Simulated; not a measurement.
# Computed properties of PbF4 (I4/mmm)

All numbers come from an electronic-structure code. Non-magnetic throughout; all numbers are computed.

Structure: a 5-atom cell of PbF4 started from a crystallographic database, at its r2SCAN+rVV10 minimum. It is tetragonal, I4/mmm (No. 139); a = 4.276 Å, c = 7.719 Å in the conventional setting, 14.11 Å³ an atom. Around Pb lie 6 F at 1.97–2.14 Å; around F lie 1 Pb at 1.97 Å; around F lie 2 Pb at 2.14 Å.

```cif
data_structure
_symmetry_space_group_name_H-M 'P 1'
_symmetry_Int_Tables_number 1
_cell_length_a 4.9030
_cell_length_b 4.9030
_cell_length_c 4.9030
_cell_angle_alpha 128.293
_cell_angle_beta 128.293
_cell_angle_gamma 76.151
_cell_volume 70.57
loop_
_atom_site_label
_atom_site_type_symbol
_atom_site_fract_x
_atom_site_fract_y
_atom_site_fract_z
_atom_site_occupancy
Pb1 Pb 0.00000 0.00000 0.00000 1
F1 F 0.25547 0.25547 0.00000 1
F2 F 0.74453 0.74453 0.00000 1
F3 F 0.50000 0.00000 0.50000 1
F4 F 0.00000 0.50000 0.50000 1
```

On this one geometry the levels give:

| level | k mesh | gap (eV) | kind | edges | least direct gap (eV) |
| --- | --- | --- | --- | --- | --- |
| LDA | 8×8×8 | 1.98 | indirect | X → Γ | 2.16 |
| PBE | 8×8×8 | 2.15 | indirect | X → Γ | 2.32 |
| PBE+SOC | 8×8×8 | 2.18 | indirect | X → Γ | 2.33 |
| r2SCAN | 8×8×8 | 2.70 | indirect | X → Γ | 2.87 |
| HSE06 | 6×6×6 | 3.84 | indirect | X → Γ | 4.27 |
| DDH-PBE0 | 6×6×6 | 5.33 | indirect | X → Γ | 5.91 |
| PBE0 | 6×6×6 | 4.59 | indirect | X → Γ | 5.02 |
| Hartree-Fock | 6×6×6 | 12.68 | indirect | X → Γ | 14.18 |

PBE: smearing of 0.02 eV; the others have fixed occupations.
Wave cutoffs: 420 eV, 500 eV (r2SCAN).

HSE06 gives an indirect gap of 3.84 eV, from X to Γ; the least direct gap is 4.27 eV at Γ. Spin-orbit coupling changes the PBE gap by +0.03 eV, to 2.18 eV.

r2SCAN covers 32 % of the step from PBE to HSE06. Spin-orbit coupling moves the least or the direct gap by up to 0.03 eV, so it can be left out where a tenth of an eV counts. All these functionals give a gap of the same kind, indirect.

Only the levels marked +SOC include spin-orbit coupling.

Run times: 11 timed runs behind this (inputs of 5 atoms) took 3.2 to 76 s of wall time each (median 44 s), on 2 threads of AMD EPYC 7R13 (Zen 3), plus one NVIDIA H100 GPU for 6 of the runs. Of these: LDA single point, 3.2 s on 2 threads; PBE band structure, 4 s on 2 threads; r2SCAN single point, 5.8 s on 2 threads; PBE0 single point, 44 s on one NVIDIA H100 GPU, with 2 threads; r2SCAN+rVV10 relaxation, 67 s on 2 threads; HSE06 single point, 76 s on one NVIDIA H100 GPU, with 2 threads. The times give a sense of scale, and aren't a controlled comparison. The hosts were shared, so the times are rough. The program was a development build.
